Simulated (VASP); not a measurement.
Wanted: the native input for a VASP 6.6.1 run.

```
Task                   : single point
Functional             : PBEsol
Potentials or basis    : VASP PAW PBE potentials, release 64 (Na_pv, Te)
Cutoff                 : 520 eV
k mesh                 : 6 × 6 × 6
Occupations            : gaussian, width 0.02 eV
Spin                   : no spin polarisation
Dipole correction      : no
Further INCAR settings : ALGO = Fast; EDIFF = 1e-06; NBANDS = 17
```

The structure of Na2Te lies in POSCAR:

```
Na2Te
1.0
    0.0000000000      3.8842825500      3.8842825500
    3.5365018500      0.1462068600      3.7380756900
    3.8290618500      4.0306356900     -0.1463531400
Na Te
2 1
Direct
    0.2526996657      0.2259755398      0.2727594910
    0.7514346966      0.7740244602      0.7272405090
   -0.0041343623      0.0000000000      0.0000000000
```

The cell isn't the ideal one: strained and moved within a subgroup.

The input as run:

INCAR

```
SYSTEM = Na2Te
ALGO = Fast ; EDIFF = 1E-6
ENCUT = 520 ; GGA = PS
ISIF = 2 ; ISMEAR = 0
LASPH = .True. ; LCHARG = .False.
LREAL = .False. ; LWAVE = .False.
NBANDS = 17 ; NELM = 100
PREC = Accurate ; SIGMA = 0.02
```

KPOINTS

```
k-points
0
Gamma
  6 6 6
  0 0 0
```

Potentials or basis: VASP PAW PBE potentials, release 64 (Na_pv, Te).

Launch:

```sh
$ cat potpaw_PBE.64/Na_pv/POTCAR potpaw_PBE.64/Te/POTCAR > POTCAR
$ mpirun -np 1 vasp_std > vasp.out
```

It gave:

* Pressure: -2.2 GPa
* Largest force: 0.131 eV/Å
* Band gap on the k mesh: 1.38 eV, direct

Caveat: the PAW data sets were made with another functional, which shifts forces and pressure a little; spin-orbit coupling is left out, which moves the levels of the heavy elements.

It took 65 s on 1 thread of Intel(R) Xeon(R) Platinum 8559C (Emerald Rapids) (shared host), peak memory 0.31 GiB.
